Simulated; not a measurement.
Relax this structure to zero stress and force, keeping its symmetry:

```yaml
crystal:
  lattice:
    - [0.00000, 3.96550, 3.96550]
    - [3.96550, 0.00000, 3.96550]
    - [3.96550, 3.96550, 0.00000]
  atoms:
    - { symbol: Sr, position: [0.50000, 0.50000, 0.50000] }
    - { symbol: Sr, position: [0.75000, 0.75000, 0.75000] }
    - { symbol: Pd, position: [0.12500, 0.12500, 0.12500] }
    - { symbol: Pd, position: [0.62500, 0.12500, 0.12500] }
    - { symbol: Pd, position: [0.12500, 0.12500, 0.62500] }
    - { symbol: Pd, position: [0.12500, 0.62500, 0.12500] }
```

Computed with DFT PBE+D3(BJ), scalar-relativistic, plane waves, PAW.

Cutoff 420 eV; k points 8×8×8 on the computed 6-atom cell (Γ-centred); Gaussian smearing, width 0.10 eV; no spin polarisation.

Q: What does it relax to?

A: The volume drops by 0.97 Å³/atom to 19.82 Å³/atom, and the energy falls by 12.3 meV/atom. Final structure:
```
Sr Pd
1.0
     0.00000    3.90304    3.90304
     3.90304    0.00000    3.90304
     3.90304    3.90304    0.00000
Sr Pd
2 4
Direct
  0.50000 0.50000 0.50000
  0.75000 0.75000 0.75000
  0.12500 0.12500 0.12500
  0.62500 0.12500 0.12500
  0.12500 0.12500 0.62500
  0.12500 0.62500 0.12500
```

Cost: 1 run of about 0.99 core-minutes, on Arm Neoverse V1 (shared hosts).